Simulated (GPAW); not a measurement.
The system is SnS2 (Berndtite-2T).

```
Sn S
1.0
     3.63900    0.00000    0.00000
    -1.81950    3.15147    0.00000
     0.00000    0.00000    5.86800
Sn S
1 2
Cartesian
  0.0000 0.0000 0.0000
  1.8195 1.0505 4.4010
  0.0000 2.1010 1.4670
```

```yaml
Program: GPAW 26.7.0
Task: relaxation of cell and atoms
Functional: PBEsol
Potentials_or_basis: PAW data sets generated in the run's folder for this functional
Cutoff: 600 eV
Basis: pw
k_mesh: 6 × 6 × 3
Occupations: fermi-dirac, width 0.05 eV
Spin: no spin polarisation
```

At the start: pressure 0.9 GPa; volume 22.43 Å³/atom.

Question: How do energy, volume and symmetry change on relaxing?

Answer: Over 25 steps the energy falls by 2.1 meV/atom and the volume is 23.13 Å³/atom (+3.1 %); space group P-3m1 (No. 164, to 0.05 Å).

Step by step:
```
step  energy change (eV)  largest force (eV/Å)  pressure (GPa)  volume (Å³)
   1              0.0000                0.0505            0.92        67.30
   2             -0.0006                0.0318            0.79        67.38
   3             -0.0013                0.0014            0.55        67.54
   4             -0.0019                0.0409            0.25        67.76
   5             -0.0022                0.0747           -0.02        67.99
   6             -0.0022                0.0726           -0.02        67.99
   7             -0.0023                0.0685            0.00        67.99
   8             -0.0023                0.0626            0.03        67.99
   9             -0.0024                0.0552            0.06        67.99
  10             -0.0025                0.0467            0.09        67.99
  11             -0.0026                0.0377            0.13        68.00
  12             -0.0027                0.0287            0.16        68.01
  13             -0.0028                0.0196            0.20        68.03
  14             -0.0029                0.0115            0.22        68.06
  15             -0.0031                0.0054            0.22        68.11
  16             -0.0033                0.0024            0.21        68.18
  17             -0.0035                0.0035            0.17        68.27
  18             -0.0038                0.0088            0.11        68.38
  19             -0.0041                0.0168            0.04        68.51
  20             -0.0044                0.0238           -0.03        68.65
  21             -0.0048                0.0252           -0.05        68.79
  22             -0.0052                0.0182           -0.02        68.90
  23             -0.0055                0.0046            0.06        69.01
  24             -0.0059                0.0037            0.12        69.16
  25             -0.0062                0.0038            0.09        69.38
```

Final structure:
```yaml
crystal:
  lattice:
    - [3.64789, 0.00000, 0.00000]
    - [-1.82394, 3.15917, 0.00000]
    - [0.00000, 0.00000, 6.02068]
  atoms:
    - { symbol: Sn, position: [0.00000, 0.00000, 0.00000] }
    - { symbol: S, position: [0.66667, 0.33333, 0.75567] }
    - { symbol: S, position: [0.33333, 0.66667, 0.24433] }
```

Caveat: the real-space grid changes only in steps as the cell moves; this functional lacks dispersion, which binds the layers, so the pressure and a relaxed spacing across them are unreliable.

The PBEsol cell relaxation behind this (3 atoms in its input) took 5.6 min on one thread of Arm Neoverse V2. The host was shared with other jobs.
